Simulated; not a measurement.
Calculated gradients around a point defect for CaF2 with Mg replacing Ca

Defect: Mg replacing Ca, neutral cell, 24 atoms; a supercell of CaF2 (fluorite type, Fm-3m) built from a refined structure from the COD, with all atoms left at the host's positions.

Space group Fm-3m (No. 225); a = 10.9240 Å.

| site | Wyckoff | site symmetry | x | y | z |
| --- | --- | --- | --- | --- | --- |
| Mg | 4a | m-3m | 0.0000 | 0.0000 | 0.0000 |
| Ca2 | 24d | m.mm | 0.2500 | 0.2500 | 0.0000 |
| Ca8 | 4b | m-3m | 0.5000 | 0.5000 | 0.5000 |
| F9 | 32f | .3m | 0.1250 | 0.1250 | 0.1250 |
| F12 | 32f | .3m | 0.6250 | 0.3750 | 0.3750 |

One atom of each set is listed; the run and its k-mesh use a cell of 24 atoms with edges of 7.72, 7.72, 7.72 Å.

The numbers come from a DFT calculation (PBE, plane waves and PAW, scalar-relativistic, 420 eV cutoff, Γ-centred 3×3×3 k-points, Fermi–Dirac smearing 0.01 eV).

V_zz is the principal component of the electric field gradient with the largest magnitude, η = (V_xx − V_yy)/V_zz and C_Q = eQV_zz/h.

Moments used: Q(25Mg) = 199.4 mb; Q(43Ca) = -40.80 mb. A dash for C_Q marks nuclei without such a moment.

(1) List the sites by distance from the defect with their parameters.

## Answers

(1) The run is not spin-polarised.

```tsv
site	atoms alike	distance (Å)	to the next image (Å)	V_zz (10²¹ V/m²)	η	C_Q (MHz)
Mg	1	0.00	7.72	0.00	–	0
F9	8	2.37	5.95	1.88	0.00	–
Ca2	6	3.86	3.86	0.068	0.68	-0.067
F12	8	4.53	4.53	0.055	0.00	–
Ca8	1	5.46	5.46	0.00	–	0
```

In the pure host every site is cubic and has no gradient, so all of these come from the defect and its images.

The impurity has 8 F at 2.37 Å.

The defect repeats with the cell of 24 atoms, so it feels its images. Ca2, F12 and Ca8 lie about as near to a second image as to the first, so V_zz and η there (zeros too) aren't those beside a lone defect. The neighbours have not yet relaxed around the defect (largest force 0.67 eV/Å), and relaxing can change the values around it severalfold.

Cost: the run behind this (24 atoms in its input) took 20 s of wall time on one thread of Arm Neoverse V1, with a peak memory of 0.63 GiB. Command: `dft run input.yaml --threads 1 --pin off --max-ram 3072MiB --backend cpu --events-out ev --progress --plain --runs-dir out`. The machine was shared with other jobs. The program was a development build.
